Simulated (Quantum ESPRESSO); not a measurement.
Crystal: GaN.

```
Ga N
1.0
     0.00000    2.13524    2.13524
     2.13524    0.00000    2.13524
     2.13524    2.13524    0.00000
Ga N
1 1
Direct
  0.00000 0.00000 0.00000
  0.50000 0.50000 0.50000
```

Measurements of this composition are mostly on another form, of space group No. 186.

```yaml
Program: Quantum ESPRESSO 7.5
Task: single point
Functional: PBE
Potentials_or_basis: SSSP 1.3 efficiency PBE
Cutoff: 952 eV
Density_cutoff: 7619 eV
k_mesh: 11 × 11 × 11
Occupations: fermi-dirac, width 0.05 eV
Spin: no spin polarisation
```

On this cell: pressure -0.7 GPa; largest force zero by symmetry; band gap on the k mesh 0.54 eV, indirect (least direct gap 2.36 eV).

The same run follows on a disturbed copy (atoms moved at random, drawn with an rms of 0.05 Å):

```
Ga N
1.0
     0.00000    2.13524    2.13524
     2.13524    0.00000    2.13524
     2.13524    2.13524    0.00000
Ga N
1 1
Direct
  0.99088 0.01270 0.00046
  0.50396 0.47692 0.50619
```

What changes?

The energy moves by +3.7 meV/atom; pressure 0.2 GPa; largest force 0.167 eV/Å; band gap on the k mesh 0.55 eV, indirect (least direct gap 2.33 eV).

Forces in eV/Å, atoms in the order of the input:
```
Ga  -0.124  0.070 -0.087
N    0.124 -0.070  0.087
```

Stress tensor (GPa, compression positive):
```
 0.77 -0.04  0.04
-0.04 -0.31 -0.03
 0.04 -0.03  0.01
```

Caveats: an odd mesh through Γ misses points on the zone boundary, where band edges often lie.

Cost: of two timed runs behind this (PBE single point; inputs of 2 atoms), the shorter took 29 s of wall time and the longer 4.1 min, on one thread of Arm Neoverse V2. Launch command: `OMP_NUM_THREADS=1 pw.x -in pw.in > pw.out`. The hosts were shared with other jobs.
